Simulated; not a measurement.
# AlBO3 (database structure): how the settings move a single-point run

Question: which choices in the input matter for AlBO3 (database structure)?

Computed with an electronic-structure code (reference: DFT PBE, plane waves, PAW, scalar-relativistic, no spin polarisation, unless a step's input says otherwise).

### 1 The structure to begin with

The structure is trigonal, space group R-3c (No. 167). Conventional cell: a = 4.521 Å, b = 4.521 Å, c = 13.921 Å, α = 90.00°, β = 90.00°, γ = 120.00°. Around Al (site symmetry -3) lie 6 O at 1.95 Å. B (site symmetry 32) has 3 O at 1.40 Å as nearest neighbours. O (site symmetry 2) has 1 B at 1.40 Å and 2 Al at 1.95 Å as nearest neighbours.

Structure file:

```cif
data_structure
_symmetry_space_group_name_H-M 'R-3c:H'
_symmetry_Int_Tables_number 167
_cell_length_a 4.5210
_cell_length_b 4.5210
_cell_length_c 13.9210
_cell_angle_alpha 90.000
_cell_angle_beta 90.000
_cell_angle_gamma 120.000
_cell_volume 246.41
loop_
_atom_site_label
_atom_site_type_symbol
_atom_site_symmetry_multiplicity
_atom_site_Wyckoff_symbol
_atom_site_fract_x
_atom_site_fract_y
_atom_site_fract_z
_atom_site_occupancy
Al1 Al 6 b 0.00000 0.00000 0.50000 1
B1 B 6 a 0.33333 0.66667 0.41667 1
O1 O 18 e 0.02426 0.66667 0.41667 1
```

### 2 Reference

File input.yaml:

```yaml
crystal:
  lattice:
    - [4.520955, 0.0, 0.0]
    - [-2.260478, 3.915268, 0.0]
    - [-2.260478, 1.305089, 4.640334]
  atoms:
    - { symbol: Al, position: [0.0, 0.0, 0.0] }
    - { symbol: Al, position: [0.5, 0.5, 0.5] }
    - { symbol: B, position: [0.25, 0.75, 0.75] }
    - { symbol: B, position: [0.75, 0.25, 0.25] }
    - { symbol: O, position: [0.94093, 0.75, 0.75] }
    - { symbol: O, position: [0.25, 0.44093, 0.75] }
    - { symbol: O, position: [0.55907, 0.05907, 0.75] }
    - { symbol: O, position: [0.05907, 0.25, 0.25] }
    - { symbol: O, position: [0.75, 0.55907, 0.25] }
    - { symbol: O, position: [0.44093, 0.94093, 0.25] }
  symmetry: { tolerance: 0.0003 }
kpoints:
  mp_grid: { grid: [5, 5, 5], shift: [0, 0, 0] }
magnetization:
  spin_polarized: false
scf:
  occupations: { method: fermi_dirac }
hamiltonian:
  pseudopotentials: { kind: paw }
  xc: pbe
basis:
  ecutwfc: 420
output:
  forces: true
  stress: true
  eigenvalues: true
  write_density: true
  write_potential: true
  elf: true
  volumetric_format: npy
```

Command:

```bash
$ dft run input.yaml --threads 1 --pin off --max-ram 2560MiB --backend cpu --events-out ev --progress --plain --runs-dir out
```

The log of the run, shortened:

```text
Warning: crystal.lattice misses the space group found at crystal.symmetry.tolerance 3.0e-4 in a digit that the deck types, which is why this is a warning: making the lattice exact moves one of its numbers by a whole unit of that number's last typed decimal, or more. The operation that it [...]
Warning: RAYON_NUM_THREADS=1 ignored (pool sized by the plan → 1); use --threads N
[...]
Pseudopotentials: kind: paw
Pseudopotential: Al, paw, valence charge 3, recommended cutoff 420 eV (normal), Al.paw
Pseudopotential: B, paw, valence charge 3, recommended cutoff 420 eV (normal), B.paw
Pseudopotential: O, paw, valence charge 6, recommended cutoff 420 eV (normal), O.paw
Functional definition: PBE
[...]
Crystal: 10 atoms, lattice volume = 82.137 Å³
Basis set: ecut = 420 eV, 1605 PW (Γ), exchange–correlation on 64×64×72 points (8 copies of the dense FFT grid, shifted against one another)
Bands: 34, of which v1, the nominal top of the filled ones, is band 24 counted from 1 (23 counted from 0)
Symmetry: 12 space group operations
Space group: R-3c (ITA 167), of the structure as read, at distance tolerance 1.3e-3 Å
k-points: 19 of 125
[...]
SCF iter   1: F=—  HF=-4803.430041 eV  |F-HF|=—  |Δ(HF+E_count)|=         —  Δρ=1.52e-3  dr2=7.25e-4  ethr=1.77e-3  ⟨swp⟩=6.9  Hψ=3162  notcnv=0  defer=14
[...]
SCF iter   6: F=-4803.433676 eV  HF=-4803.433676 eV  |F-HF|=3.48e-9  |Δ(HF+E_count)|=   2.20e-7  Δρ=3.16e-6  dr2=3.76e-9  ethr=2.08e-10  ⟨swp⟩=14.0  Hψ=4398  notcnv=0
[...]
SCF converged after 6 iterations
Free energy (F): -4803.433676 eV
[...]
E sigma→0 (E₀):  -4803.433676 eV
Fermi energy:    9.829562 eV
[...]
--- Forces (eV/Å), atoms counted from 1 ---
  atom   1  Al    -0.00000000     0.00000000     0.00000000
  atom   2  Al    -0.00000000    -0.00000000     0.00000000
  atom   3  B      0.00000000     0.00000000    -0.00000000
  atom   4  B     -0.00000000    -0.00000000     0.00000000
  atom   5  O      0.42798704     0.00000003     0.00000002
  atom   6  O     -0.21399355     0.37064764     0.00000001
  atom   7  O     -0.21399350    -0.37064767    -0.00000002
  atom   8  O     -0.42798704    -0.00000003    -0.00000002
[...]
--- Stress (GPa, compression-positive) ---
       -4.204752       0.000000      -0.000000
        0.000000      -4.204752      -0.000000
       -0.000000      -0.000000      -0.199498
  P = ⅓ Tr σ = -2.8697 GPa (-28.697 kbar)
--- Band table (eV; the first three rows and the last of 19) ---
[...]
```

Run time: 4.1 s. Hardware: 1 thread of an x86-64 CPU, shared host; peak memory 0.49 GiB.

### 3 A further run, with the input changed

input.yaml: that of step 2 with these lines changed.

```diff
@@ -23,2 +23,3 @@
   occupations: { method: fermi_dirac }
+  initial_density: { chi_scale: 0.3 }
 hamiltonian:
@@ -32,5 +33,2 @@
   eigenvalues: true
-  write_density: true
-  write_potential: true
-  elf: true
-  volumetric_format: npy
+total_charge: 1
```

Command:

```bash
$ dft run input.yaml --threads 1 --pin off --max-ram 2560MiB --backend cpu --events-out ev --progress --plain --runs-dir out
```

The log of the run, shortened:

```text
Warning: crystal.lattice misses the space group found at crystal.symmetry.tolerance 3.0e-4 in a digit that the deck types, which is why this is a warning: making the lattice exact moves one of its numbers by a whole unit of that number's last typed decimal, or more. The operation that it [...]
Warning: RAYON_NUM_THREADS=1 ignored (pool sized by the plan → 1); use --threads N
[...]
Pseudopotentials: kind: paw
Pseudopotential: Al, paw, valence charge 3, recommended cutoff 420 eV (normal), Al.paw
Pseudopotential: B, paw, valence charge 3, recommended cutoff 420 eV (normal), B.paw
Pseudopotential: O, paw, valence charge 6, recommended cutoff 420 eV (normal), O.paw
Functional definition: PBE
[...]
Crystal: 10 atoms, lattice volume = 82.137 Å³
Basis set: ecut = 420 eV, 1605 PW (Γ), exchange–correlation on 64×64×72 points (8 copies of the dense FFT grid, shifted against one another)
Bands: 34, of which v1, the nominal top of the filled ones, is band 24 counted from 1 (23 counted from 0)
Symmetry: 12 space group operations
[...]
SCF iter   8: F=-4810.032515 eV  HF=-4810.032515 eV  |F-HF|=6.79e-10  |Δ(HF+E_count)|=   2.77e-8  Δρ=3.02e-6  dr2=8.78e-9  ethr=2.13e-10  ⟨swp⟩=12.4  Hψ=3511  notcnv=0
[...]
SCF converged after 8 iterations
Free energy (F): -4810.032515 eV
[...]
E sigma→0 (E₀):  -4809.947578 eV
Entropy (-TS):   -0.169874 eV (-16.987 meV/atom)
Fermi energy:    6.302654 eV
[...]
--- Forces (eV/Å), atoms counted from 1 ---
  atom   1  Al     0.00000000     0.00000000     0.00000000
  atom   2  Al     0.00000000     0.00000000     0.00000000
  atom   3  B      0.00000000     0.00000000    -0.00000000
  atom   4  B     -0.00000000    -0.00000000     0.00000000
  atom   5  O      0.28185528     0.00000002     0.00000001
  atom   6  O     -0.14092765     0.24409382     0.00000000
  atom   7  O     -0.14092762    -0.24409384    -0.00000001
  atom   8  O     -0.28185528    -0.00000002    -0.00000001
[...]
--- Stress (GPa, compression-positive) ---
        6.344619      -0.000000       0.000000
       -0.000000       6.344619       0.000000
        0.000000       0.000000       5.810454
  P = ⅓ Tr σ = 6.1666 GPa (61.666 kbar)
--- Band table (eV; the first three rows and the last of 19) ---
[...]
```

Run time: 4 s. Hardware: 1 thread of an x86-64 CPU, shared host; peak memory 0.45 GiB.

### 4 Checking the result

The program finished normally, with warnings (structure snapped to symmetry). Its log warns: «crystal.lattice misses the space group found at crystal.symmetry.tolerance 3.0e-4 in a digit that the deck types ...»

Look at the input: total_charge is 1. The net charge is not the one intended, so the run treats another number of electrons.

The way back: delete total_charge (the default then holds).

Total energies don't compare across a change of charge; the pressure goes from -2.9 to 6.2 GPa, the Fermi level moves into a band, so no gap parts filled from empty levels (it was 5.77 eV) and the largest force goes from 0.43 to 0.28 eV/Å. A charged periodic cell is neutralised by a uniform background, so its energy and pressure also depend on the cell's size.

### 5 Changed: preconditioner kerker_dos

input.yaml: that of step 2 with these lines changed.

```diff
@@ -23,2 +23,3 @@
   occupations: { method: fermi_dirac }
+  mixing: { preconditioner: kerker_dos }
 hamiltonian:
```

Command:

```bash
$ dft run input.yaml --threads 1 --pin off --max-ram 2560MiB --backend cpu --events-out ev --progress --plain --runs-dir out
```

The log of the run, shortened:

```text
Warning: crystal.lattice misses the space group found at crystal.symmetry.tolerance 3.0e-4 in a digit that the deck types, which is why this is a warning: making the lattice exact moves one of its numbers by a whole unit of that number's last typed decimal, or more. The operation that it [...]
Warning: RAYON_NUM_THREADS=1 ignored (pool sized by the plan → 1); use --threads N
[...]
Pseudopotentials: kind: paw
Pseudopotential: Al, paw, valence charge 3, recommended cutoff 420 eV (normal), Al.paw
Pseudopotential: B, paw, valence charge 3, recommended cutoff 420 eV (normal), B.paw
Pseudopotential: O, paw, valence charge 6, recommended cutoff 420 eV (normal), O.paw
Functional definition: PBE
[...]
Crystal: 10 atoms, lattice volume = 82.137 Å³
Basis set: ecut = 420 eV, 1605 PW (Γ), exchange–correlation on 64×64×72 points (8 copies of the dense FFT grid, shifted against one another)
Bands: 34, of which v1, the nominal top of the filled ones, is band 24 counted from 1 (23 counted from 0)
Symmetry: 12 space group operations
[...]
SCF iter   1: F=—  HF=-4803.430041 eV  |F-HF|=—  |Δ(HF+E_count)|=         —  Δρ=1.52e-3  dr2=7.25e-4  ethr=1.77e-3  ⟨swp⟩=6.9  Hψ=3162  notcnv=0  defer=14
[...]
SCF iter   6: F=-4803.433676 eV  HF=-4803.433676 eV  |F-HF|=4.23e-9  |Δ(HF+E_count)|=   1.29e-7  Δρ=2.91e-6  dr2=2.74e-9  ethr=2.08e-10  ⟨swp⟩=14.4  Hψ=4386  notcnv=0
[...]
SCF converged after 6 iterations
Free energy (F): -4803.433676 eV
[...]
E sigma→0 (E₀):  -4803.433676 eV
Fermi energy:    9.829570 eV
[...]
--- Forces (eV/Å), atoms counted from 1 ---
  atom   1  Al     0.00000000     0.00000000     0.00000000
  atom   2  Al     0.00000000     0.00000000     0.00000000
  atom   3  B      0.00000000     0.00000000    -0.00000000
  atom   4  B     -0.00000000    -0.00000000     0.00000000
  atom   5  O      0.42794393     0.00000003     0.00000002
  atom   6  O     -0.21397199     0.37061030     0.00000001
  atom   7  O     -0.21397194    -0.37061033    -0.00000002
  atom   8  O     -0.42794393    -0.00000003    -0.00000002
[...]
--- Stress (GPa, compression-positive) ---
       -4.204556       0.000000      -0.000000
        0.000000      -4.204556      -0.000000
       -0.000000      -0.000000      -0.199498
  P = ⅓ Tr σ = -2.8695 GPa (-28.695 kbar)
--- Band table (eV; the first three rows and the last of 19) ---
[...]
```

Wall time 4.5 s (1 thread of an x86-64 CPU, shared host); peak memory 0.46 GiB.

Energy and cycle count are those of the reference, so the change (mixing) left the result and the number of cycles as they were.

### 6 Variant: starting moments, spin_polarized true, ecutrho_ratio 4

File input.yaml:

```yaml
crystal:
  lattice:
    - [4.520955, 0.0, 0.0]
    - [-2.260478, 3.915268, 0.0]
    - [-2.260478, 1.305089, 4.640334]
  atoms:
    - { symbol: Al, position: [0.0, 0.0, 0.0], spin: 0.2 }
    - { symbol: Al, position: [0.5, 0.5, 0.5], spin: 0.2 }
    - { symbol: B, position: [0.25, 0.75, 0.75], spin: 0.2 }
    - { symbol: B, position: [0.75, 0.25, 0.25], spin: 0.2 }
    - { symbol: O, position: [0.94093, 0.75, 0.75], spin: 0.2 }
    - { symbol: O, position: [0.25, 0.44093, 0.75], spin: 0.2 }
    - { symbol: O, position: [0.55907, 0.05907, 0.75], spin: 0.2 }
    - { symbol: O, position: [0.05907, 0.25, 0.25], spin: 0.2 }
    - { symbol: O, position: [0.75, 0.55907, 0.25], spin: 0.2 }
    - { symbol: O, position: [0.44093, 0.94093, 0.25], spin: 0.2 }
  symmetry: { tolerance: 0.0003 }
kpoints:
  mp_grid: { grid: [5, 5, 5], shift: [0, 0, 0] }
magnetization:
  spin_polarized: true
scf:
  occupations: { method: fermi_dirac }
hamiltonian:
  pseudopotentials: { kind: paw }
  xc: pbe
basis:
  ecutwfc: 420
  ecutrho_ratio: 4
output:
  forces: true
  stress: true
  eigenvalues: true
```

Command:

```bash
$ dft run input.yaml --threads 1 --pin off --max-ram 2560MiB --backend cpu --events-out ev --progress --plain --runs-dir out
```

The log of the run, shortened:

```text
Warning: crystal.lattice misses the space group found at crystal.symmetry.tolerance 3.0e-4 in a digit that the deck types, which is why this is a warning: making the lattice exact moves one of its numbers by a whole unit of that number's last typed decimal, or more. The operation that it [...]
Warning: RAYON_NUM_THREADS=1 ignored (pool sized by the plan → 1); use --threads N
[...]
Pseudopotentials: kind: paw
Pseudopotential: Al, paw, valence charge 3, recommended cutoff 420 eV (normal), Al.paw
Pseudopotential: B, paw, valence charge 3, recommended cutoff 420 eV (normal), B.paw
Pseudopotential: O, paw, valence charge 6, recommended cutoff 420 eV (normal), O.paw
Functional definition: PBE
[...]
Crystal: 10 atoms, lattice volume = 82.137 Å³
Basis set: ecut = 420 eV, 1605 PW (Γ), exchange–correlation on 64×64×72 points (8 copies of the dense FFT grid, shifted against one another)
Bands: 35, of which v1, the nominal top of the filled ones, is band 24 counted from 1 (23 counted from 0)
Symmetry: 12 space group operations
Space group: R-3c (ITA 167), of the structure as read, at distance tolerance 1.3e-3 Å
[...]
WARN: the starting moments were not kept: the SCF closed with an absolute magnetisation of 4.6e-6 μB, where they sum to 2 μB in size (10 sites). That is at most 0.1 of that sum. Measured as dr2_m measures the in/out step, that magnetisation stands 1.8e-12 eV from none, at or under the [...]
SCF converged after 13 iterations
Magnetization: 0.0000 μB (24.0000 up, 24.0000 down)
Absolute magnetization: 0.0000 μB (∫|ρ↑−ρ↓|, with the PAW one-centre terms)
Spin contamination: 0.0000 ħ² per cell (⟨S²⟩ above its minimum at these occupations)
[...]
Free energy (F): -4803.433676 eV
[...]
E sigma→0 (E₀):  -4803.433676 eV
Fermi energy:    9.829568 eV
[...]
--- Forces (eV/Å), atoms counted from 1 ---
  atom   1  Al    -0.00000000     0.00000000     0.00000000
  atom   2  Al     0.00000000    -0.00000000     0.00000000
  atom   3  B      0.00000000     0.00000000    -0.00000000
  atom   4  B     -0.00000000    -0.00000000     0.00000000
  atom   5  O      0.42796911     0.00000003     0.00000002
  atom   6  O     -0.21398458     0.37063211     0.00000001
  atom   7  O     -0.21398453    -0.37063214    -0.00000002
  atom   8  O     -0.42796911    -0.00000003    -0.00000002
[...]
--- Stress (GPa, compression-positive) ---
       -4.204673       0.000000      -0.000000
        0.000000      -4.204673      -0.000000
       -0.000000      -0.000000      -0.199631
  P = ⅓ Tr σ = -2.8697 GPa (-28.697 kbar)
--- Band table (eV; the first three rows and the last of 38) ---
[...]
```

It took 9 s on 1 thread of an x86-64 CPU, shared host; peak memory 0.5 GiB.

With the changed spin polarisation the energy stays within 0.5 meV/atom: no moment survives, so both runs end on the same non-magnetic state.

### 7 Variant: mp_grid.grid [6, 6, 6]

input.yaml: that of step 2 with these lines changed.

```diff
@@ -18,3 +18,3 @@
 kpoints:
-  mp_grid: { grid: [5, 5, 5], shift: [0, 0, 0] }
+  mp_grid: { grid: [6, 6, 6], shift: [0, 0, 0] }
 magnetization:
@@ -32,5 +32 @@
   eigenvalues: true
-  write_density: true
-  write_potential: true
-  elf: true
-  volumetric_format: npy
```

Command:

```bash
$ dft run input.yaml --threads 1 --pin off --max-ram 2560MiB --backend cpu --events-out ev --progress --plain --runs-dir out
```

The log of the run, shortened:

```text
Warning: crystal.lattice misses the space group found at crystal.symmetry.tolerance 3.0e-4 in a digit that the deck types, which is why this is a warning: making the lattice exact moves one of its numbers by a whole unit of that number's last typed decimal, or more. The operation that it [...]
Warning: RAYON_NUM_THREADS=1 ignored (pool sized by the plan → 1); use --threads N
[...]
Pseudopotentials: kind: paw
Pseudopotential: Al, paw, valence charge 3, recommended cutoff 420 eV (normal), Al.paw
Pseudopotential: B, paw, valence charge 3, recommended cutoff 420 eV (normal), B.paw
Pseudopotential: O, paw, valence charge 6, recommended cutoff 420 eV (normal), O.paw
Functional definition: PBE
[...]
Crystal: 10 atoms, lattice volume = 82.137 Å³
Basis set: ecut = 420 eV, 1605 PW (Γ), exchange–correlation on 64×64×72 points (8 copies of the dense FFT grid, shifted against one another)
Bands: 34, of which v1, the nominal top of the filled ones, is band 24 counted from 1 (23 counted from 0)
Symmetry: 12 space group operations
[...]
SCF iter   1: F=—  HF=-4803.429388 eV  |F-HF|=—  |Δ(HF+E_count)|=         —  Δρ=1.52e-3  dr2=7.28e-4  ethr=1.77e-3  ⟨swp⟩=6.8  Hψ=5333  notcnv=0  defer=20
[...]
SCF iter   6: F=-4803.433060 eV  HF=-4803.433060 eV  |F-HF|=3.46e-9  |Δ(HF+E_count)|=   2.34e-7  Δρ=3.13e-6  dr2=3.70e-9  ethr=2.08e-10  ⟨swp⟩=9.3  Hψ=4637  notcnv=0
[...]
SCF converged after 6 iterations
Free energy (F): -4803.433060 eV
[...]
E sigma→0 (E₀):  -4803.433060 eV
Fermi energy:    9.837586 eV
[...]
--- Forces (eV/Å), atoms counted from 1 ---
  atom   1  Al     0.00000000     0.00000000     0.00000000
  atom   2  Al    -0.00000000     0.00000000     0.00000000
  atom   3  B      0.00000000     0.00000000    -0.00000000
  atom   4  B     -0.00000000    -0.00000000     0.00000000
  atom   5  O      0.42790803     0.00000003     0.00000002
  atom   6  O     -0.21395404     0.37057921     0.00000001
  atom   7  O     -0.21395399    -0.37057924    -0.00000002
  atom   8  O     -0.42790803    -0.00000003    -0.00000002
[...]
--- Stress (GPa, compression-positive) ---
       -4.211100       0.000000      -0.000000
        0.000000      -4.211100      -0.000000
       -0.000000      -0.000000      -0.203249
  P = ⅓ Tr σ = -2.8751 GPa (-28.751 kbar)
--- Band table (eV; the first three rows and the last of 32) ---
[...]
```

Wall time 4.8 s (1 thread of an x86-64 CPU, shared host); peak memory 0.48 GiB.

Changing the k-point mesh leaves the energy as it was (+0.1 meV/atom).

### 8 Comparison

| run | ending | energy change | pressure (GPa) | gap (eV) | force (eV/Å) | cycles | time |
| --- | --- | --- | --- | --- | --- | --- | --- |
| reference | converged | 0 | -2.9 | 5.77 | 0.43 | 6 | 4.1 s |
| 1: chi_scale 0.3, total_charge 1 | converged | not comparable | 6.2 | 0.00 | 0.28 | 8 | 4 s |
| 2: preconditioner kerker_dos | converged | 0.0 meV/atom | -2.9 | 5.77 | 0.43 | 6 | 4.5 s |
| 3: starting moments, spin_polarized true, ecutrho_ratio 4 | converged | 0.0 meV/atom | -2.9 | 5.77 | 0.43 | 13 | 9 s |
| 4: mp_grid.grid [6, 6, 6] | converged | +0.1 meV/atom | -2.9 | 5.79 | 0.43 | 6 | 4.8 s |

Times don't compare one to one where runs were asked for different outputs or read a saved state (see the inputs); cycles may leave out searches for a lower state.

Residual by cycle in the longest SCF loop of each run; runs are numbered as in the table. The quantity is the density residual dr2, in eV.

| cycle | reference | run 1 | run 2 | run 3 | run 4 |
| --- | --- | --- | --- | --- | --- |
| 1 | 7.2e-4 | 5.19 | 7.2e-4 | 12.8 | 7.3e-4 |
| 2 | 2.2e-4 | 1.51 | 1.5e-4 | 3.32 | 2.2e-4 |
| 3 | 4.0e-5 | 0.0812 | 3.3e-5 | 0.445 | 4.1e-5 |
| 4 | 1.8e-6 | 0.00193 | 1.6e-6 | 0.0169 | 1.8e-6 |
| 5 | 2.1e-7 | 6.2e-5 | 1.3e-7 | 0.00765 | 2.2e-7 |
| 6 | 3.8e-9 | 5.8e-6 | 2.7e-9 | 1.8e-4 | 3.7e-9 |
| 8 | - | 8.8e-9 | - | 5.3e-5 | - |
| 9 | - | - | - | 2.0e-6 | - |
| 10 | - | - | - | 3.5e-7 | - |
| 11 | - | - | - | 2.9e-8 | - |
| 12 | - | - | - | 2.0e-9 | - |
| 13 | - | - | - | 7.1e-11 | - |

**Reading.** Of the converged runs whose energies compare with the reference's, «mp_grid.grid [6, 6, 6]» moves the energy most (+0.1 meV/atom).

The gaps are Kohn-Sham values of a semilocal functional, not quasiparticle or optical gaps. Such gaps usually fall short of the measured ones.
